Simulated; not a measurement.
# TiH₂: strain energy, fitted

TiH₂, I4/mmm, a = 3.176 Å, c = 4.140 Å. The structure is a Materials Project entry; whether it is the stable form wasn't checked. The program: PBEsol, PAW, 420 eV, Γ-centred 12×12×8 mesh on 6 atoms, Gaussian smearing 0.10 eV; no spin polarisation. Series: uniaxial strain along c, with a, b and atoms relaxed; x is the strain in per cent. y is the free energy over the unstrained cell, V0 = 6.960 Å³/atom.

| x (%) | y (meV/atom) |
| --- | --- |
| -4.5 | 4.12 |
| -3.0 | ? |
| -1.5 | 0.22 |
| 0.0 | 0.00 |
| 1.5 | 0.39 |
| 3.0 | 1.05 |
| 4.5 | 1.60 |

Question: Fit y = c2 x² + c3 x³ to the other rows, turn c2 into a modulus, and predict the missing energy.

Answer: Least squares on the rows shown. y = 0.1426 x² − 0.01356 x³. In eV per unit strain² c2 is 1.426; this is Young's modulus along the axis (E = ½ Y V0 ε²): 2 × 1.426 × 160.2 / (6.960) = 66 GPa. The unstrained cell keeps some stress along the strain, worth a slope of 0.07 meV/atom per %, which the form leaves out. With a term in x⁴ added, the coefficient of x² becomes 0.1621, 14 % more, which shows how far this figure hangs on the form. At x = -3.0 the fit asked for gives 1.65 meV/atom. The run gave 1.49 meV/atom, so the fit is 0.16 meV/atom too high, within twice the rms miss on the fitted rows (0.10 meV/atom).

Wall times with 6 atoms in the input, where recorded: PBEsol single point, 4.5 s; PBEsol cell relaxation (6 runs), 47 to 77 s each. They ran on one thread (processor not recorded). Launch command of the longest: `dft run input.yaml --threads 1 --pin off --max-ram 1331MiB --backend cpu --events-out ev --progress --plain --runs-dir out`. This isn't a like-for-like benchmark. The program was a development build.
